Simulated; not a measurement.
The system is MnS.

```
Mn S
1.0
     0.00000    2.47346    2.47346
     2.47346    0.00000    2.47346
     2.47346    2.47346    0.00000
Mn S
1 1
Direct
  0.00000 0.00000 0.00000
  0.75000 0.75000 0.75000
```

The cell is a database's computed one.

Base run:

| Item | Value |
| --- | --- |
| Program | unnamed code |
| Functional | PBEsol |
| Potentials or basis | built-in PAW |
| Cutoff | 420 eV (not typed: the program's choice for these potentials) |
| k mesh | 8 × 8 × 8 |
| Occupations | fermi-dirac, width 0.05 eV |
| Spin | collinear spin, ferromagnetic start |
| Starting moments | [1.0, 0.0] μB |
| Fixed moment | 1 μB |

Its results: pressure -0.3 GPa; site moments Mn +0.88; S -0.02 μB.

**Question.** After a change of settings the same cell gave: pressure 69.2 GPa; site moments Mn +3.89; S +0.56 μB. Which change was it?
A. fixed moment from 1 μB to 5 μB; moments at the start from [1.0, 0.0] to [5.0, 0.0]
B. fixed moment from 1 μB to 2 μB; moments at the start from [1.0, 0.0] to [2.0, 0.0]
C. fixed moment from 1 μB to 4 μB; moments at the start from [1.0, 0.0] to [4.0, 0.0]
D. fixed moment from 1 μB to 6 μB; moments at the start from [1.0, 0.0] to [6.0, 0.0]

**Answer.** D.

Caveats: the total moment is fixed, so each spin has its own Fermi level; a cell with one magnetic atom can't hold antiferromagnetic order, which such compounds often take; the PAW data sets come from PBE, with cores solved anew for the run's functional, which leaves a small shift of forces and pressure; the thresholds are loose for stress; the pressure on the cell as given is tens of GPa (some runs).

Time and hardware: 7 timed runs behind this (PBEsol single point; inputs of 2 atoms) took 2 to 2.8 s of wall time each (median 2.1 s), on 2 threads of Arm Neoverse V1. Launch command: `dft run input.yaml --threads 2 --pin off --max-ram 5632MiB --backend cpu --events-out ev --progress --plain --runs-dir out`. The hosts were shared, and the program was a development build.
